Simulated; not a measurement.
# Ti: energy along a strain

Ti, P6_3/mmc, a = 2.938 Å, c = 4.651 Å. The program: PBE, PAW, 420 eV, Γ-centred 24×24×14 mesh on 2 atoms, Gaussian smearing 0.15 eV; no spin polarisation. Cell vectors (Å): 2.938 0.000 0.000; -1.469 2.545 0.000; 0.000 0.000 4.651. The cell is strained by x per cent times the pattern (0 1 0 0 0 0) in the order xx yy zz yz xz xy (engineering shears), with fractional coordinates held. y is the free energy over the start, V0 = 17.388 Å³/atom.

```
x (%) y (meV/atom)
-6.00             ?
-3.00         10.16
 0.00          0.00
 1.50          2.21
 4.50         19.16
 6.00         33.06
```

Question: Fit y = c1 x + c2 x² + c3 x³ to the other rows, get the stiffness along the pattern, and predict the missing energy.

Answer: Least squares on the rows shown. y = −0.053159 x + 1.0499 x² − 0.020443 x³. The clamped-ion stiffness p·C·p = 2 × 10.50 eV × 160.2 / 17.388 Å³ = 193 GPa, which is C22 in these axes; c1 is there for the stress left in the start, which by itself gives a slope of -0.06 meV/atom per %. At x = -6.00 the fit asked for gives 42.53 meV/atom. The run gave 42.18 meV/atom, so the fit is 0.35 meV/atom too high, 0.83 % of the span of the series, against an rms of 0.002 meV/atom on the fitted rows. The row lies outside the fitted range. With a term in x⁴ added, a fit to the same known rows (none to spare) predicts 42.42 meV/atom, which recovers part of the miss; the known rows don't hold the rest.

Cost: 6 runs of about 3.5 core-minutes in all, on Arm Neoverse V1 (shared hosts).